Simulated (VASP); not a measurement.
Crystal: GaAgS2.

```
Ag Ga S
1.0
    -2.87700    2.87700    5.14750
     2.87700   -2.87700    5.14750
     2.87700    2.87700   -5.14750
Ag Ga S
2 2 4
Direct
  0.75000 0.25000 0.50000
  0.00000 0.00000 0.00000
  0.25000 0.75000 0.50000
  0.50000 0.50000 0.00000
  0.17900 0.62500 0.05400
  0.87500 0.82100 0.44600
  0.57100 0.12500 0.94600
  0.37500 0.42900 0.55400
```

| Item | Value |
| --- | --- |
| Program | VASP 6.6.1 |
| Task | relaxation of cell and atoms |
| Functional | PBEsol |
| Dispersion | D4 |
| Potentials or basis | VASP PAW PBE potentials, release 64 (Ag, Ga_d, S) |
| Cutoff | 600 eV |
| k mesh | 5 × 5 × 5 |
| Occupations | fermi-dirac, width 0.05 eV |
| Spin | no spin polarisation |

At the start: pressure -1.2 GPa; volume 21.30 Å³/atom.

Question: How do energy, volume and symmetry change on relaxing?

Answer: Over 13 steps the energy falls by 42.5 meV/atom and the volume is 20.49 Å³/atom (-3.8 %); space group I-42d (No. 122, to 0.05 Å).

Step by step:
```tsv
step	energy change (eV)	largest force (eV/Å)	pressure (GPa)	volume (Å³)
1	0.0000	1.1141	-1.24	170.43
2	-0.2199	0.7164	-0.49	166.38
3	-0.3148	0.0696	1.78	160.07
4	-0.3247	0.1499	1.13	161.65
5	-0.3249	0.1266	1.18	161.48
6	-0.3310	0.0837	-0.77	165.32
7	-0.3357	0.0026	-0.04	163.75
8	-0.3357	0.0037	-0.07	163.80
9	-0.3373	0.0079	-0.05	163.79
10	-0.3392	0.0146	-0.02	163.76
11	-0.3401	0.0280	0.05	163.70
12	-0.3402	0.0241	0.03	163.72
13	-0.3403	0.0002	-0.04	163.90
```

Final structure:
```
CELL_PARAMETERS angstrom
-2.80793 2.80793 5.19686
2.80793 -2.80793 5.19686
2.80793 2.80793 -5.19686
ATOMIC_POSITIONS crystal
Ag 0.75000 0.25000 0.50000
Ag 0.00000 0.00000 0.00000
Ga 0.25000 0.75000 0.50000
Ga 0.50000 0.50000 0.00000
S 0.15617 0.62500 0.03117
S 0.87500 0.84383 0.46883
S 0.59383 0.12500 0.96883
S 0.37500 0.40617 0.53117
```

Caveat: the PAW data sets were made with another functional, which shifts forces and pressure a little.

The PBEsol+D4 cell relaxation behind this (8 atoms in its input) took 23 min (wall time) on one MPI rank of Intel Xeon Platinum 8559C (Emerald Rapids). Launch command: `mpirun -np 1 vasp_std > vasp.out`. The host was shared, so the time is rough.
